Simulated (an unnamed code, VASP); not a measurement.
## Two plane-wave programs on Si

```
Si
1.0
     3.83191    0.00000    0.00000
    -1.91595    3.31853    0.00000
     0.00000    0.00000    6.34182
Si
4
Direct
  0.33333 0.66667 0.06309
  0.66667 0.33333 0.56309
  0.33333 0.66667 0.43691
  0.66667 0.33333 0.93691
```

This isn't the form of Si at room conditions, which is diamond.

Alike in both runs: functional r2SCAN; k mesh 12 × 12 × 6; occupations gaussian, width 0.02 eV; no spin polarisation.

The unnamed code relaxed the structure, and its values are those at the end. VASP's run is a single point on that final structure, the one shown.

```csv
,VASP,unnamed code
version,VASP 6.6.1,unnamed code
potentials or method,"VASP PAW PBE potentials, release 64 (Si)","scalar-relativistic, plane waves, PAW"
plane-wave cutoff (eV),520,500
valence electrons in the cell,16,16
```

The unnamed code gave:

| Property | Result |
| --- | --- |
| gap on the k mesh at the Fermi level (eV) | 0.61 |
| least direct gap on the mesh (eV) | 1.36 |
| pressure (GPa) | 0.0 |

Question: Estimate VASP's values.

Answer: gap on the k mesh at the Fermi level (eV): 0.62; least direct gap on the mesh (eV): 1.38; pressure (GPa): -0.2.

The functional is the same, so the differences come from potentials, cutoffs and numerics.

Caveats: the PAW data sets were made with another functional, which shifts forces and pressure a little (VASP). r2SCAN opens gaps a little over a GGA but as a rule still falls short of measured ones. A k mesh can miss the band edges.
